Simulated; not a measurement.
**Sr$_{2}$HN (R-3m): volume and gaps against pressure**

```yaml
crystal:
  lattice:
    - [1.88307, 1.08719, 6.24333]
    - [-1.88307, 1.08719, 6.24333]
    - [0.00000, -2.17438, 6.24333]
  atoms:
    - { symbol: Sr, position: [0.76096, 0.76096, 0.76096] }
    - { symbol: Sr, position: [0.23904, 0.23904, 0.23904] }
    - { symbol: H, position: [0.00000, 0.00000, 0.00000] }
    - { symbol: N, position: [0.50000, 0.50000, 0.50000] }
```

This is the zero-pressure cell under PBEsol. Cell and atoms are relaxed by PAW (default files of the program, cutoff 420 eV, stress met within about 0.05 GPa) at each pressure, in this structure whether or not another phase would take over; P is the pressure reached, less that of this cell. Levels come from PBEsol, all-electron LAPW, scalar-relativistic; k mesh 8×8×8, fixed occupations, basis error target 0.5 meV/atom. Conduction levels are in eV over the valence top (off the named points), at fixed fractional wave vectors. Zone-centre phonons come from finite displacements by PAW, without the LO-TO term.

```tsv
P (GPa)	V/V₀	c/a	L (oblique)	F (oblique)	T ∥ z	Eg (cm⁻¹)	A2u TO (cm⁻¹)
-1.99	1.0530	5.0434	1.798	2.143	2.071	101.6	633.8
0.00	1.0000	4.9733	1.751	2.045	2.177	106.9	698.6
2.00	0.9580	4.9133	1.729	1.954	2.255	111.5	752.6
3.99	?	?	?	?	?	?	?
7.00	0.8796	4.7790	1.742	1.754	2.374	121.0	855.6
10.00	0.8435	4.6969	1.786	1.649	2.417	125.9	901.4
14.97	0.7931	4.5228	1.942	1.504	2.477	134.0	954.3
```

Task: Fit the third-order Birch-Murnaghan equation to the rows shown.

Result: With f = [(V₀/V)^(2/3) − 1]/2, the normalised pressure F = P/[3f(1 + 2f)^(5/2)] is 42.8 GPa at f = -0.0169, 42.6 GPa at f = 0.0145, 42.2 GPa at f = 0.0446, 41.8 GPa at f = 0.0601, 40.6 GPa at f = 0.0836. The line F = B₀[1 + (3/2)(B′ − 4)f] gives B₀ = 42.8 GPa and B′ = 3.7.

Task: What are the volume deformation potentials and pressure coefficients of these levels at zero pressure?

Result: 

```
      level  dE/dlnV (eV)  dE/dP = −(dE/dlnV)/B₀ (meV/GPa)  mean slope up to 2.0 GPa (meV/GPa)
L (oblique)          0.75                            -17.5                               -11.0
F (oblique)          2.03                            -47.6                               -45.3
      T ∥ z         -1.90                             44.4                                39.0
```

dE/dlnV is the slope of a cubic fit in ln V at V₀. The last column is read from two rows and shows how the slope bends with pressure. A level that another band crosses inside the range is left out of the tables.

Task: What mode Grüneisen parameters follow?

Result: γ = −d ln ω/d ln V at V₀ from a quadratic fit in ln V: Eg 0.97, A2u 1.83.

Task: Fill the row at 3.99 GPa.

Result: The fits give V/V₀ = 0.9227 and L (oblique) = 1.720 eV. Computed: V/V₀ = 0.9230, c/a = 4.8582, L (oblique) = 1.725, F (oblique) = 1.871, T ∥ z = 2.313, Eg (cm⁻¹) = 115.6, A2u TO (cm⁻¹) = 798.5.

Task: Where does the lowest conduction level change its place?

Result: From L (oblique) to F (oblique) near 7.2 GPa, by linear interpolation between the computed rows. Errors in the spacing of the valleys shift these pressures.

Keep in mind: the structure is a database entry and needn't be the stable phase; no other phase was computed; many crystals of this kind change structure within this range, and rows or crossings beyond such a change describe a metastable lattice; no spin-orbit coupling on heavy atoms; the frozen-core PAW files of the relaxations were fitted under PBE, their cores solved anew for this functional; semilocal gaps are low, and the spacing of valleys can be off by tenths of an eV; levels are read at fixed fractional k, so an edge that moves off these points is missed.

Run times: 21 timed runs behind this took 16 to 45 s of wall time each (median 26 s), on one thread of Intel Xeon 6975P-C (Granite Rapids). Of these: PBEsol relaxation (7 runs, 4 atoms), 16 to 45 s each; PBEsol phonon run (7 runs), 26 to 34 s each. Launch command: `dft run input.yaml --threads 1 --pin off --max-ram 3072MiB --backend cpu --events-out ev --progress --plain --runs-dir out`. The times give a sense of scale, and aren't a controlled comparison. The hosts were shared, and the program was a development build.
